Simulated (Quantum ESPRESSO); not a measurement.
# La3In under changes of volume

One of the cells (34.025 Å³/atom); the others are scaled copies at fixed shape and fractional positions:

```xyz
4
Lattice="5.1438 0.0000 0.0000 0.0000 5.1438 0.0000 0.0000 0.0000 5.1438" Properties=species:S:1:pos:R:3 pbc="T T T"
La    2.5719    2.5719    0.0000
La    2.5719    0.0000    2.5719
La    0.0000    2.5719    2.5719
In    0.0000    0.0000    0.0000
```

```yaml
Program: Quantum ESPRESSO 7.5
Functional: PBE
Potentials_or_basis: SSSP 1.3 efficiency PBE
Cutoff: 748 eV
Density_cutoff: 5987 eV
k_mesh: 5 × 5 × 5
Occupations: fermi-dirac, width 0.05 eV
Spin: no spin polarisation
```

```tsv
volume (Å³/atom)	energy over the lowest point (meV/atom)	pressure (GPa)
31.357	?	?
32.024	1.67	1.0
33.358	0.00	-0.6
34.025	3.91	-1.3
34.693	10.60	-1.9
35.360	19.80	-2.5
```

Problem. What does the run at 31.357 Å³/atom give?

Solution. Energy over the lowest point 7.93 meV/atom; pressure 2.0 GPa.

Worked out: A Birch-Murnaghan fit of order 3 (a polynomial in V^(-2/3)) to the other rows has its minimum at 32.85 Å³/atom with B0 = V·E''(V) = 39 GPa and B' = 3.8. It gives 7.91 meV/atom at 31.357 Å³/atom, against the run's 7.93, and -dE/dV = 2.0 GPa, against 2.0.

Energies are extrapolated to zero smearing.

Timing: 6 timed runs behind this (PBE single point; inputs of 4 atoms) took 2.8 to 3.8 min of wall time each (median 3.2 min), on one thread of Intel Xeon Platinum 8581C (Emerald Rapids). Launch command: `OMP_NUM_THREADS=1 pw.x -in pw.in > pw.out`. The hosts were shared with other jobs, which can slow a run.
